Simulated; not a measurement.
Take a crystal in which Zn has been replaced by Hg on all its sites, with the cell rescaled by a rough guess (in some cases also distorted within its space group) and nothing relaxed:

```
Ca Hg
1.0
     2.61933    1.51227    2.84533
    -2.61933    1.51227    2.84533
     0.00000   -3.02454    2.84533
Ca Hg
1 1
Direct
  0.00000 0.00000 0.00000
  0.50000 0.50000 0.50000
```

Computed with DFT PBE, scalar-relativistic, plane waves, PAW.

Plane waves to 420 eV, a k mesh through Γ of 12×12×12 on the computed 2-atom cell and Gaussian smearing (0.10 eV); no spin polarisation.

Question: What pressure does the cell carry?

Answer: The pressure is -2.8 GPa (positive in compression), so the cell would contract.

Question: Is it a metal on this mesh?

Answer: Yes, a band crosses the Fermi level.

Question: What is its energy against the elements in their standard states?

Answer: -0.413 eV/atom at this unrelaxed geometry, with the elements in the same functional.

Spin-orbit coupling is left out, which matters for the bands of heavy elements.

Cost: 3 timed runs behind this took 4 to 24 s of wall time each, on one thread (processor not recorded). For example: PBE single point, 24 s. Launch command of the longest: `dft run input.yaml --threads 1 --pin off --max-ram 1331MiB --backend cpu --events-out ev --progress --plain --runs-dir out`. The program was a development build.
